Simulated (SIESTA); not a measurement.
CrSiTe3:

```
Te Cr Si
1.0
     3.41526    1.97180    7.25768
    -3.41526    1.97180    7.25768
     0.00000   -3.94360    7.25768
Te Cr Si
6 2 2
Direct
  0.43975 0.07765 0.72118
  0.07765 0.72118 0.43975
  0.72118 0.43975 0.07765
  0.27882 0.56025 0.92235
  0.92235 0.27882 0.56025
  0.56025 0.92235 0.27882
  0.66619 0.66619 0.66619
  0.33381 0.33381 0.33381
  0.05220 0.05220 0.05220
  0.94780 0.94780 0.94780
```

The cell is a database's computed one.

```yaml
Program: SIESTA 5.4.2
Task: single point
Functional: PBE
Potentials_or_basis: PseudoDojo 0.4 standard (PBE files)
Basis: DZP (energy shift 0.003 Ry; two zetas on semicore shells)
Grid_cutoff: 800 Ry
Energy_shift: 0.003 Ry
k_mesh: 5 × 5 × 5
Occupations: fermi-dirac, width 0.05 eV
Spin: collinear spin, ferromagnetic start
Starting_moments: "[0.0, 0.0, 0.0, 0.0, 0.0, 0.0, 3.0, 3.0, 0.0, 0.0] μB"
```

On this cell: pressure 1.1 GPa; largest force 0.314 eV/Å; net moment 6.00 μB per cell; site moments Te -0.24; Cr +3.69; Si +0.02 μB; band gap on the k mesh 0.48 eV, indirect (least direct gap 0.83 eV).

The same run follows on a disturbed copy (atoms moved at random, drawn with an rms of 0.05 Å):

```
Te Cr Si
1.0
     3.41526    1.97180    7.25768
    -3.41526    1.97180    7.25768
     0.00000   -3.94360    7.25768
Te Cr Si
6 2 2
Direct
  0.43859 0.07987 0.71728
  0.07423 0.71993 0.44427
  0.72671 0.44163 0.07711
  0.27404 0.56659 0.92622
  0.92340 0.27980 0.56186
  0.56775 0.91905 0.27457
  0.66795 0.65934 0.66868
  0.33348 0.34444 0.32967
  0.05737 0.05439 0.04611
  0.95191 0.94626 0.94999
```

Task: What does the disturbed cell give?

Result: The energy moves by +9.4 meV/atom; pressure 1.5 GPa; largest force 0.932 eV/Å; net moment 6.00 μB per cell; site moments Te -0.24, -0.25, -0.22; Cr +3.69, +3.70; Si +0.02 μB; band gap on the k mesh 0.44 eV, indirect (least direct gap 0.78 eV).

Forces on the atoms (eV/Å):
```
Te   0.419  0.448  0.262
Te  -0.019  0.108  0.177
Te  -0.274 -0.009  0.009
Te   0.839  0.066 -0.400
Te   0.032  0.212 -0.187
Te  -0.443 -0.412 -0.010
Cr  -0.267  0.125  0.201
Cr   0.320 -0.193 -0.215
Si  -0.129 -0.529  0.340
Si  -0.478  0.185 -0.176
```

Stress tensor (GPa, compression positive):
```
 2.03  0.38 -0.07
 0.38  1.49  0.18
-0.07  0.18  1.03
```

Caveats: spin-orbit coupling is left out, which moves the levels of the heavy elements; an odd mesh through Γ misses points on the zone boundary, where band edges often lie; the basis of atomic orbitals isn't converged, which shifts pressures, moduli and gaps; only a ferromagnetic start was run, and an antiferromagnetic order may lie lower in energy.

Run times: two timed runs behind this (PBE single point; inputs of 10 atoms) took 12 min of wall time each, on one thread of Arm Neoverse V1. Launch command: `siesta < CrSiTe3.fdf > CrSiTe3.out 2>&1`. The hosts were shared with other jobs, which can slow a run.
